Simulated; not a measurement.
A run of the program:

Contents of input.yaml:

```yaml
crystal:
  lattice:
    - [4.04, 0.0, 0.0]
    - [-2.02, 3.4987426313, 0.0]
    - [0.0, 0.0, 6.75]
  atoms:
    - { symbol: I, position: [0.6666666667, 0.3333333333, 0.75] }
    - { symbol: I, position: [0.3333333333, 0.6666666667, 0.25] }
    - { symbol: Fe, position: [0.0, 0.0, 0.0], spin: 3.0 }
hamiltonian:
  xc: pbe
  pseudopotentials: { kind: paw }
magnetization:
  spin_polarized: true
kpoints:
  mp_grid: { grid: [8, 8, 4] }
scf:
  occupations: { method: gaussian, width: 0.022 }
output:
  forces: true
  stress: true
  eigenvalues: true
```

Potentials or basis: built-in PAW.

The run is started by

```console
$ dft run input.yaml --threads 2 --pin off --max-ram 5632MiB --backend cpu --events-out ev --progress --plain --runs-dir out
```

Hardware: 2 threads of Intel(R) Xeon(R) Platinum 8488C (Sapphire Rapids), with other jobs on the host.

Task: How long does it take, and how much memory?

Result: Run time: 5.8 s on 2 threads of Intel(R) Xeon(R) Platinum 8488C (Sapphire Rapids) (shared host), peak memory 0.55 GiB. Counts: scf iterations 14, plane waves 1883, k points 35, bands 32.
